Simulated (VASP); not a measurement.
# SiC (Moissanite) with PBE + D3(BJ): from relaxation to properties

How well does PBE + D3(BJ) reproduce what experiment finds for SiC (Moissanite)? The cell is relaxed first, and properties follow on it. The steps: relaxing cell and atoms (PBE + D3(BJ)), single point with fields (PBE + D3(BJ)), band structure (PBE + D3(BJ)), total and projected DOS (PBE + D3(BJ)), vibrations at Γ (PBE + D3(BJ)), independent-particle dielectric function (PBE + D3(BJ)), core levels (PBE + D3(BJ)) and bands along the symmetry lines (TB-mBJ). Left out of this account: 1 further run (relaxation: it shows nothing beyond the runs told). The start is a cell from a database of measured crystal structures.

Program: VASP 6.6.1. Level of theory: PBE with D3(BJ); plane waves and PAW (Si, C), in the first sound run; inputs show where later runs differ. Results are calculated unless marked as measured.

Experimental background.

For SiC, 6H (bulk crystal, literature), “Charge spill-out and work function of few-layer graphene on SiC(0001)” (2018, arxiv:1806.04908) quotes earlier work: band gap (indirect gap, experimental literature value) 3.03 eV [Literature value cited in passing in the theory part; temperature and measurement method …].

**1. Starting point**

Before any relaxation, the start is as follows. The structure is hexagonal, space group P6_3mc (No. 186). The conventional cell has a = 3.081 Å, b = 3.081 Å, c = 15.125 Å, α = 90.00°, β = 90.00°, γ = 120.00°. Nearest to Si lie 4 C at 1.88 to 1.90 Å. Nearest to Si lie 4 C at 1.89 Å. Nearest to C lie 4 Si at 1.88 to 1.89 Å. Nearest to C lie 4 Si at 1.89 Å. C has 4 Si at 1.89 to 1.90 Å nearest. Farther neighbours are not listed.

Structure file:

```cif
data_structure
_symmetry_space_group_name_H-M 'P6_3mc'
_symmetry_Int_Tables_number 186
_cell_length_a 3.0810
_cell_length_b 3.0810
_cell_length_c 15.1248
_cell_angle_alpha 90.000
_cell_angle_beta 90.000
_cell_angle_gamma 120.000
_cell_volume 124.34
loop_
_atom_site_label
_atom_site_type_symbol
_atom_site_symmetry_multiplicity
_atom_site_Wyckoff_symbol
_atom_site_fract_x
_atom_site_fract_y
_atom_site_fract_z
_atom_site_occupancy
Si1 Si 2 a 0.00000 0.00000 0.00000 1
Si2 Si 2 b 0.33333 0.66667 0.16640 1
Si3 Si 2 b 0.66667 0.33333 0.33290 1
C1 C 2 b 0.33333 0.66667 0.04120 1
C2 C 2 b 0.66667 0.33333 0.20800 1
C3 C 2 a 0.00000 0.00000 0.37460 1
```

**2. Relaxing cell and atoms (PBE + D3(BJ))**

The start need not lie at this functional's minimum. ISIF = 3 frees volume, shape and positions, and EDIFFG sets the threshold on forces and stress at which the search stops. PBE, the usual starting point, adds the gradient of the density. A dispersion term adds the long-range attraction that semilocal functionals lack. D3 with Becke-Johnson damping keeps a finite attraction at short range.

Input file INCAR:

```
SYSTEM = SiC
PREC = Accurate
ENCUT = 520
EDIFF = 1E-06
NELM = 100
ISMEAR = 0
SIGMA = 0.05
LREAL = .FALSE.
ALGO = Normal
GGA = PE
IVDW = 12
NBANDS = 36
LORBIT = 11
LWAVE = .FALSE.
LCHARG = .FALSE.
KPAR = 8
IBRION = 2
NSW = 60
ISIF = 3
EDIFFG = -0.01
```

Input file POSCAR:

```
SiC
1.0
    3.0810000000      0.0000000000      0.0000000000
   -1.5405000000      2.6682242691      0.0000000000
    0.0000000000      0.0000000000     15.1248000000
Si C
6 6
Direct
    0.0000000000      0.0000000000      0.0000000000
    0.0000000000      0.0000000000      0.5000000000
    0.3333333333      0.6666666667      0.1664000000
    0.6666666667      0.3333333333      0.6664000000
    0.6666666667      0.3333333333      0.3329000000
    0.3333333333      0.6666666667      0.8329000000
    0.3333333333      0.6666666667      0.0412000000
    0.6666666667      0.3333333333      0.5412000000
    0.6666666667      0.3333333333      0.2080000000
    0.3333333333      0.6666666667      0.7080000000
    0.0000000000      0.0000000000      0.3746000000
    0.0000000000      0.0000000000      0.8746000000
```

Input file KPOINTS:

```
Automatic mesh
0
Gamma
7 7 2
0 0 0
```

The projector-augmented-wave data sets are Si and C (PBE family, release 64).

On the command line:

```console
mpirun -np 8 vasp_std
```

What it wrote:

```text
[banner, memory and clock lines left out]
running    8 mpi-ranks, on    1 nodes
 distrk:  each k-point on    1 cores,    8 groups
 distr:  one band on    1 cores,    1 groups

 POSCAR found type information on POSCAR SiC
 POSCAR found :  2 types and      12 ions
|                                                                             |
|           W    W    AA    RRRRR   N    N  II  N    N   GGGG   !!!           |
|           W    W   A  A   R    R  NN   N  II  NN   N  G    G  !!!           |
|           W    W  A    A  R    R  N N  N  II  N N  N  G       !!!           |
|           W WW W  AAAAAA  RRRRR   N  N N  II  N  N N  G  GGG   !            |
|           WW  WW  A    A  R   R   N   NN  II  N   NN  G    G                |
|           W    W  A    A  R    R  N    N  II  N    N   GGGG   !!!           |
|                                                                             |
|     For optimal performance we recommend to set                             |
|       NCORE = 2 up to number-of-cores-per-socket                            |
|     NCORE specifies how many cores store one orbital (NPAR=cpu/NCORE).      |
|     This setting can greatly improve the performance of VASP for DFT.       |
|     The default, NCORE=1 might be grossly inefficient on modern             |
|     multi-core architectures or massively parallel machines. Do your        |
|     Unfortunately you need to use the default for GW and RPA                |
|     calculations (for HF NCORE is supported but not extensively tested      |
|     yet).                                                                   |
|                                                                             |

 LDA part: xc-table for (Slater+PW92), standard interpolation
 POSCAR, INCAR and KPOINTS ok, starting setup
 FFT: planning ... GRIDC
 FFT: planning ... GRID_SOFT
 FFT: planning ... GRID
 WAVECAR not read
 entering main loop
       N       E                     dE             d eps       ncg     rms          rms(c)
DAV:   1     0.128384469564E+03    0.12838E+03   -0.21695E+04  1152   0.119E+03
DAV:   2    -0.893256084268E+02   -0.21771E+03   -0.20482E+03  1548   0.212E+02
DAV:   3    -0.101275086360E+03   -0.11949E+02   -0.11863E+02  1524   0.469E+01
DAV:   4    -0.101452868107E+03   -0.17778E+00   -0.17740E+00  1472   0.658E+00
DAV:   5    -0.101456642478E+03   -0.37744E-02   -0.37713E-02  1492   0.911E-01    0.215E+01
DAV:   6    -0.906371153219E+02    0.10820E+02   -0.31909E+01  1436   0.208E+01    0.964E+00
DAV:   7    -0.903953788564E+02    0.24174E+00   -0.32922E+00  1532   0.685E+00    0.413E+00
DAV:   8    -0.903506239389E+02    0.44755E-01   -0.20366E-01  1380   0.181E+00    0.129E+00
DAV:   9    -0.903459376139E+02    0.46863E-02   -0.29537E-02  1452   0.792E-01    0.184E-01
DAV:  10    -0.903466252763E+02   -0.68766E-03   -0.22815E-03  1464   0.206E-01    0.961E-02
DAV:  11    -0.903467766525E+02   -0.15138E-03   -0.31095E-04  1356   0.969E-02    0.202E-02
DAV:  12    -0.903467782013E+02   -0.15488E-05   -0.14156E-05  1488   0.174E-02    0.917E-03
DAV:  13    -0.903467796053E+02   -0.14040E-05   -0.16626E-06   980   0.659E-03    0.216E-03
DAV:  14    -0.903467801409E+02   -0.53559E-06   -0.28060E-07   848   0.250E-03
   1 F= -.93952739E+02 E0= -.93952739E+02  d E =-.939527E+02
 curvature:   0.00 expect dE= 0.000E+00 dE for cont linesearch  0.000E+00
 trial: gam= 0.00000 g(F)=  0.719E-02 g(S)=  0.245E-01 ort = 0.000E+00 (trialstep = 0.100E+01)
 search vector abs. value=  0.317E-01
 bond charge predicted
       N       E                     dE             d eps       ncg     rms          rms(c)
DAV:   1    -0.902939461212E+02    0.52833E-01   -0.84079E-01  1308   0.490E+00    0.784E-01
DAV:   2    -0.902860114131E+02    0.79347E-02   -0.25024E-02  1464   0.780E-01    0.417E-01
DAV:   3    -0.902838402560E+02    0.21712E-02   -0.73481E-03  1452   0.376E-01    0.875E-02
DAV:   4    -0.902836510052E+02    0.18925E-03   -0.64556E-04  1396   0.112E-01    0.555E-02
DAV:   5    -0.902835991804E+02    0.51825E-04   -0.10285E-04  1444   0.428E-02    0.331E-02
DAV:   6    -0.902835993882E+02   -0.20781E-06   -0.11094E-05  1448   0.154E-02    0.210E-02
DAV:   7    -0.902836010853E+02   -0.16971E-05   -0.34172E-06  1304   0.999E-03    0.577E-03
DAV:   8    -0.902836008971E+02    0.18823E-06   -0.87312E-07   840   0.483E-03
   2 F= -.93952123E+02 E0= -.93952123E+02  d E =0.615930E-03
[...]
3 F= -.93960612E+02 E0= -.93960612E+02  d E =-.787279E-02
[...]
4 F= -.93960607E+02 E0= -.93960607E+02  d E =-.786713E-02
[...]
5 F= -.93960753E+02 E0= -.93960753E+02  d E =-.146962E-03
[...]
6 F= -.93960754E+02 E0= -.93960754E+02  d E =-.147277E-03
[...]
7 F= -.93960759E+02 E0= -.93960759E+02  d E =-.520396E-05
 trial-energy change:   -0.000005  1 .order   -0.000006   -0.000047    0.000035
 step:   0.5142(harm=  0.5142)  dis= 0.00038  next Energy=   -93.960767 (dE=-0.133E-04)
 bond charge predicted
       N       E                     dE             d eps       ncg     rms          rms(c)
DAV:   1    -0.903241515618E+02   -0.21745E-04   -0.60123E-04  1232   0.129E-01    0.762E-03
DAV:   2    -0.903241506700E+02    0.89178E-06   -0.10435E-05  1492   0.177E-02    0.398E-03
DAV:   3    -0.903241503468E+02    0.32328E-06   -0.11917E-06   920   0.667E-03
   8 F= -.93960767E+02 E0= -.93960767E+02  d E =-.131447E-04
 curvature:  -0.29 expect dE=-0.126E-06 dE for cont linesearch -0.255E-07
 trial: gam= 0.00000 g(F)=  0.156E-06 g(S)=  0.285E-06 ort =-0.227E-05 (trialstep = 0.824E+00)
 search vector abs. value=  0.441E-06
 reached required accuracy - stopping structural energy minimisation
```

It took 33 s on 8 MPI ranks of Intel Xeon Platinum 8375C at 2.90GHz (Ice Lake), shared host; peak memory 2.5 GiB.

Lines that name or quote the potential files are left out of all logs, and their timing lines are given in words.

Parts of OUTCAR (step 2):

```text
ion  position               nearest neighbor table
   1  0.000  0.000  0.000-   7 1.88   7 1.88   7 1.88  12 1.90   3 3.08   3 3.08   3 3.08   6 3.09
                             6 3.09   6 3.09
   2  0.000  0.000  0.500-   8 1.88   8 1.88   8 1.88  11 1.90   4 3.08   4 3.08   4 3.08   5 3.09
                             5 3.09   5 3.09
   3  0.333  0.667  0.166-   9 1.89   9 1.89   9 1.89   7 1.89   1 3.08   1 3.08   1 3.08   5 3.08
                             5 3.08   5 3.08
   4  0.667  0.333  0.666-  10 1.89  10 1.89  10 1.89   8 1.89   2 3.08   2 3.08   2 3.08   6 3.08
                             6 3.08   6 3.08
   5  0.667  0.333  0.333-  11 1.89  11 1.89  11 1.89   9 1.89   3 3.08   3 3.08   3 3.08   2 3.09
                             2 3.09   2 3.09
   6  0.333  0.667  0.833-  12 1.89  12 1.89  12 1.89  10 1.89   4 3.08   4 3.08   4 3.08   1 3.09
                             1 3.09   1 3.09
   7  0.333  0.667  0.041-   1 1.88   1 1.88   1 1.88   3 1.89
   8  0.667  0.333  0.541-   2 1.88   2 1.88   2 1.88   4 1.89
   9  0.667  0.333  0.208-   3 1.89   3 1.89   3 1.89   5 1.89
  10  0.333  0.667  0.708-   4 1.89   4 1.89   4 1.89   6 1.89
  11  0.000  0.000  0.375-   5 1.89   5 1.89   5 1.89   2 1.90
  12  0.000  0.000  0.875-   6 1.89   6 1.89   6 1.89   1 1.90

  LATTYP: Found a hexagonal cell.
 ALAT       =     3.0810000000
 C/A-ratio  =     4.9090555015

 Subroutine GETGRP returns: Found 12 space group operations
 (whereof  6 operations were pure point group operations)

The static configuration has the point symmetry C_3v.
 The point group associated with its full space group is C_6v.

 Found     16 irreducible k-points:

   k-points           NKPTS =     16   k-points in BZ     NKDIM =     16   number of bands    NBANDS=     36

   dimension x,y,z NGX =    24 NGY =   24 NGZ =  112
   dimension x,y,z NGXF=    48 NGYF=   48 NGZF=  224

   ENCUT  =  520.0 eV  38.22 Ry    6.18 a.u.   5.73  5.73 28.12*2*pi/ulx,y,z

   NELECT =      48.0000    total number of electrons

 k-points in reciprocal lattice and weights: Automatic mesh
   0.00000000  0.00000000  0.00000000       0.010
   0.14285714  0.00000000  0.00000000       0.061
   0.28571429 -0.00000000  0.00000000       0.061
   0.42857143  0.00000000  0.00000000       0.061
   0.14285714  0.14285714  0.00000000       0.061
   0.28571429  0.14285714  0.00000000       0.122
   0.42857143  0.14285714  0.00000000       0.061
   0.28571429  0.28571429  0.00000000       0.061
   0.00000000  0.00000000  0.50000000       0.010
[...]
0.42857143  0.14285714  0.50000000       0.061
   0.28571429  0.28571429  0.50000000       0.061

 Edisp (eV)   -3.63663

 average (electrostatic) potential at core
       1 -80.3179       2 -80.3179       3 -80.2691       4 -80.2691       5 -80.2526
       6 -80.2526       7 -44.7289       8 -44.7289       9 -44.6663      10 -44.6663
      11 -44.6498      12 -44.6498

 E-fermi :   8.4987

 k-point     1 :       0.0000    0.0000    0.0000
  band No.  band energies     occupation
    ...
     20       7.9304      2.00000
     21       7.9304      2.00000
     22       8.1977      2.00000
     23       8.2322      2.00000
     24       8.2322      2.00000
     25      13.4692      0.00000
     26      13.6387      0.00000
     27      14.0525      0.00000
     28      14.5629      0.00000
     29      14.6184      0.00000
    ...

 k-point     2 :       0.1429    0.0000    0.0000
  band No.  band energies     occupation
    ...
     20       7.1386      2.00000
     21       7.5658      2.00000
     22       7.6116      2.00000
     23       7.9739      2.00000
     24       8.0663      2.00000
     25      13.2939      0.00000
     26      13.6868      0.00000
     27      13.7114      0.00000
     28      14.3920      0.00000
     29      14.7632      0.00000
    ...

 k-point     3 :       0.2857   -0.0000    0.0000
  band No.  band energies     occupation
    ...
     20       6.5588      2.00000
     21       6.9240      2.00000
     22       6.9537      2.00000
     23       7.3587      2.00000
     24       7.5704      2.00000
     25      11.5251      0.00000
     26      11.6725      0.00000
     27      12.3328      0.00000
     28      12.9339      0.00000
     29      13.7963      0.00000
    ...

 Edisp (eV)   -3.63662

  Total      -0.00141    -0.00141     0.00818     0.00000     0.00000     0.00000
  in kB      -0.01834    -0.01834     0.10629     0.00000     0.00000     0.00000
  external pressure =        0.02 kB  Pullay stress =        0.00 kB

  energy-cutoff  :      520.00
  volume of cell :      123.29
      direct lattice vectors                 reciprocal lattice vectors
     3.072990690 -0.000000000  0.000000000     0.325415890  0.187878952  0.000000000
    -1.536495345  2.661288003 -0.000000000     0.000000000  0.375757903  0.000000000
     0.000000000 -0.000000000 15.075854731    -0.000000000  0.000000000  0.066331231

 POSITION                                       TOTAL-FORCE (eV/Angst)
 -----------------------------------------------------------------------------------
     -0.00000     -0.00000     15.07164         0.000000      0.000000      0.000345
      0.00000     -0.00000      7.53371        -0.000000      0.000000      0.000345
     -0.00000      1.77419      2.51022         0.000000     -0.000000      0.000763
      1.53650      0.88710     10.04815        -0.000000      0.000000      0.000763
      1.53650      0.88710      5.02028        -0.000000      0.000000     -0.000373
     -0.00000      1.77419     12.55821         0.000000      0.000000     -0.000373
     -0.00000      1.77419      0.62575        -0.000000      0.000000     -0.000813
      1.53650      0.88710      8.16368         0.000000     -0.000000     -0.000813
      1.53650      0.88710      3.13569        -0.000000     -0.000000      0.000272
     -0.00000      1.77419     10.67361        -0.000000      0.000000      0.000272
      0.00000     -0.00000      5.64397        -0.000000     -0.000000     -0.000195
      0.00000     -0.00000     13.18190         0.000000      0.000000     -0.000195
 -----------------------------------------------------------------------------------
    total drift:                               -0.000000     -0.000000     -0.000388

  FREE ENERGIE OF THE ION-ELECTRON SYSTEM (eV)
  ---------------------------------------------------
  free  energy   TOTEN  =       -93.9607669241 eV

  energy  without entropy=      -93.9607669241  energy(sigma->0) =      -93.96076692

 reached required accuracy - stopping structural energy minimisation

 total charge
# of ion       s       p       d       tot
------------------------------------------
    1        0.708   0.976   0.000   1.684
    2        0.708   0.976   0.000   1.684
    3        0.708   0.977   0.000   1.685
    4        0.708   0.977   0.000   1.685
    5        0.709   0.974   0.000   1.683
    6        0.709   0.974   0.000   1.683
    7        0.838   1.715   0.000   2.553
    8        0.838   1.715   0.000   2.553
    9        0.838   1.716   0.000   2.554
   10        0.838   1.716   0.000   2.554
   11        0.838   1.717   0.000   2.555
   12        0.838   1.717   0.000   2.555
--------------------------------------------------
tot          9.278  16.151   0.000  25.429

[... 3 further parts left out ...]
```

The gap is read on the k-mesh alone, so it is an upper bound where the band edges lie off the mesh. The run keeps the 12 symmetry operations of its start, so it cannot find a distortion of lower symmetry.

Step by step:

```
step  energy less that of the first step (eV)  largest force (eV/Å)  pressure (GPa)  volume (Å³)
   1                                   0.0000                0.1746           -1.83       124.34
   2                                   0.0006                0.1841            1.96       122.22
   3                                  -0.0079                0.0347            0.01       123.29
   4                                  -0.0079                0.0346           -0.03       123.31
   5                                  -0.0080                0.0146            0.00       123.29
   6                                  -0.0080                0.0149            0.00       123.29
   7                                  -0.0080                0.0120            0.00       123.29
   8                                  -0.0080                0.0008            0.00       123.29
```

```
conventional cell, symmetrised  before   after  change
                         a (Å)   3.081   3.073  -0.3 %
                         b (Å)   3.081   3.073  -0.3 %
                         c (Å)  15.125  15.076  -0.3 %
              volume (Å³/atom)   10.36   10.27  -0.8 %
```

Final coordinates:

```xyz
12
Lattice="3.0730 0.0000 0.0000 -1.5365 2.6613 0.0000 0.0000 0.0000 15.0759" Properties=species:S:1:pos:R:3 pbc="T T T"
Si    0.0000    0.0000   -0.0042
Si    0.0000    0.0000    7.5337
Si    0.0000    1.7742    2.5102
Si    1.5365    0.8871   10.0482
Si    1.5365    0.8871    5.0203
Si    0.0000    1.7742   12.5582
C     0.0000    1.7742    0.6258
C     1.5365    0.8871    8.1637
C     1.5365    0.8871    3.1357
C     0.0000    1.7742   10.6736
C     0.0000    0.0000    5.6440
C     0.0000    0.0000   13.1819
```

A gap read on the k-mesh alone can miss the band edges.

This step gave:

```yaml
electrons: 48
bands: 36
irreducible_k_points: 16
symmetry_operations: 12
free_energy_toten: -93.9608 eV
fermi_energy: 8.499 eV
pressure: 0.002320 GPa
metallic: no
valence_top_at_k: 0, 0, 0
conduction_bottom_at_k: 0.4286, 0, 0
least_direct_gap_at_k: 0.4286, 0, 0
scf_cycles_over_all_ionic_steps: 45
gap_on_the_k_mesh: 2.168 eV
least_direct_gap_on_the_k_mesh: 3.215 eV
```

It ends with a largest force of 0.001 eV/Å and a pressure of 0.00 GPa. The volume lies -0.8 % from that of the database's start, which holds the thermal and zero-point expansion of its experiment.

[end of part 1 of 6]

[Lines on the potential files, build, host, timing and source positions are cut from VASP's logs without a mark.]

[Logs are printed without paths, hosts, clocks, repeated set-up lines and the standing remarks that a program may print on its own settings, such as how far it seeks lower states.]

[Hosts, paths, dates, database ids (printed as entryN), source tags and the programs' standing remarks are cut or masked in the printed files.]

[A measured line is paired with the nearest computed mode of its activity, which favours agreement.]

[In band tables of VASP the shares of atoms and orbitals are scaled to a sum of 1 inside the atoms' spheres.]
